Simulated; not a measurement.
Crystal: CaIr2.

```
CELL_PARAMETERS angstrom
0.00000 3.77116 3.77116
3.77116 0.00000 3.77116
3.77116 3.77116 0.00000
ATOMIC_POSITIONS crystal
Ir 0.12500 0.12500 0.62500
Ir 0.12500 0.62500 0.12500
Ir 0.62500 0.12500 0.12500
Ir 0.12500 0.12500 0.12500
Ca 0.50000 0.50000 0.50000
Ca 0.75000 0.75000 0.75000
```

The cell comes from a database or a generator and needn't be the stable form of this composition.

```yaml
Program: an electronic-structure code
Task: single point
Functional: PBE
Potentials_or_basis: built-in PAW
Cutoff: "420 eV (not typed: the program's choice for these potentials)"
k_mesh: 6 × 6 × 6
Occupations: fermi-dirac, width 0.05 eV
Spin: no spin polarisation
```

On this cell: pressure 2.4 GPa; largest force zero by symmetry; band gap on the k mesh none (metal or under the smearing width).

The same run follows on a disturbed copy (atoms moved at random, drawn with an rms of 0.05 Å):

```
Ir Ca
1.0
     0.00000    3.77116    3.77116
     3.77116    0.00000    3.77116
     3.77116    3.77116    0.00000
Ir Ca
4 2
Direct
  0.14208 0.11967 0.62064
  0.11462 0.61765 0.13837
  0.62318 0.13036 0.12785
  0.12108 0.12817 0.12358
  0.48944 0.50845 0.49975
  0.74533 0.75809 0.74457
```

Question: What does the disturbed cell give?

Answer: The energy (extrapolated to zero smearing) moves by +8.6 meV/atom; pressure 2.8 GPa; largest force 0.696 eV/Å; band gap on the k mesh none (metal or under the smearing width).

Forces on the atoms (eV/Å):
```
Ir   0.491 -0.048 -0.492
Ir   0.032 -0.402  0.418
Ir  -0.414  0.178  0.182
Ir  -0.134 -0.244 -0.116
Ca  -0.070  0.237  0.079
Ca   0.095  0.278 -0.072
```

Stress tensor (GPa, compression positive):
```
 2.69 -0.09 -0.14
-0.09  2.82  0.02
-0.14  0.02  2.83
```

Time and hardware: of two timed runs behind this (PBE single point; inputs of 6 atoms), the shorter needed 2.6 s of wall time and the longer 27 s, on 2 threads of Arm Neoverse V1. Launch command: `dft run input.yaml --threads 2 --pin off --max-ram 5120MiB --backend cpu --events-out ev --progress --plain --runs-dir out`. The hosts were shared, and the program was a development build.
